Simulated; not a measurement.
The system is LuAl3.

```
Lu Al
1.0
     4.16854    0.00000    0.00000
     0.00000    4.16854    0.00000
     0.00000    0.00000    4.16854
Lu Al
1 3
Direct
  0.00000 0.00000 0.00000
  0.50000 0.00000 0.50000
  0.50000 0.50000 0.00000
  0.00000 0.50000 0.50000
```

The cell comes from a database or a generator and needn't be the stable form of this composition.

Base run:

```yaml
Program: an electronic-structure code
Functional: PBEsol
Potentials_or_basis: all-electron LAPW, scalar-relativistic
Cutoff: 186 eV
Density_cutoff: 746 eV
Basis_error_allowed: 0.001 eV/atom
k_mesh: 7 × 7 × 7
Occupations: fermi-dirac, width 0.05 eV
Spin: no spin polarisation
```

Its results: pressure -1.5 GPa.

Question: The run is repeated on the same cell with these changes: functional from PBEsol to LDA; basis error allowed from 0.001 eV/atom to 0.002 eV/atom. What comes out?

Answer: Pressure -4.1 GPa.

Not every run made on this cell is shown here.

Wall-clock times with 4 atoms in the input: PBEsol single point, 7.2 s on 2 threads of Arm Neoverse V2; LDA band structure, 9.9 s on 2 threads of Arm Neoverse V1. This isn't a like-for-like benchmark. The hosts were shared, and the program was a development build.
